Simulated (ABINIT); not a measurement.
A run of ABINIT 10.8.3 (patched build) is set up as follows.

Contents of run.abi:

```
ndtset 2

pp_dirpath "./"
pseudos "La.GGA_PBE-JTH.xml, Sb.GGA_PBE-JTH.xml"

acell 3*1.0
rprim
     0.0000000000     6.1321612744     6.1321612744
     6.1321612744     0.0000000000     6.1321612744
     6.1321612744     6.1321612744     0.0000000000
ntypat 2
znucl 57 51
natom 2
typat 1 2
xred
     0.0000000000     0.0000000000     0.0000000000
     0.5000000000     0.5000000000     0.5000000000

ecut 20.0
pawecutdg 40.0

ixc 15

occopt 3
tsmear 0.05 eV

nstep 100

iomode 3
prtwf 0
prteig 0
prtebands 0
enunit 1
prtden1 1

kptopt1 1
ngkpt1 7 7 7
nshiftk1 1
shiftk1 0.0 0.0 0.0
nband1 20
tolvrs1 1.0e-9

iscf2 -2
getden2 1
nband2 26
nbdbuf2 4
tolwfr2 1.0e-11
kptopt2 -9
ndivsm2 8
prteig2 1
kptbounds2
     0.0000000000     0.0000000000     0.0000000000
     0.5000000000     0.0000000000     0.5000000000
     0.5000000000     0.2500000000     0.7500000000
     0.3750000000     0.3750000000     0.7500000000
     0.0000000000     0.0000000000     0.0000000000
     0.5000000000     0.5000000000     0.5000000000
     0.6250000000     0.2500000000     0.6250000000
     0.5000000000     0.2500000000     0.7500000000
     0.5000000000     0.5000000000     0.5000000000
     0.3750000000     0.3750000000     0.7500000000
```

Potentials or basis: JTH PAW PBE v2.0.

Command:

```bash
$ abinit run.abi > log 2>&1
```

(1) What does it give for the pressure?

(2) Predict the band gap on the k mesh.

Answers

(1) 3.0 GPa.

(2) none (metal or under the smearing width).

Caveat: the PAW data sets were made with another functional, which shifts forces and pressure a little; spin-orbit coupling is left out, which moves the levels of the heavy elements.

Time and hardware: the RPBE band structure behind this (2 atoms in its input) took 3.1 min on one thread of Arm Neoverse V1. The host was shared with other jobs, which can slow a run.
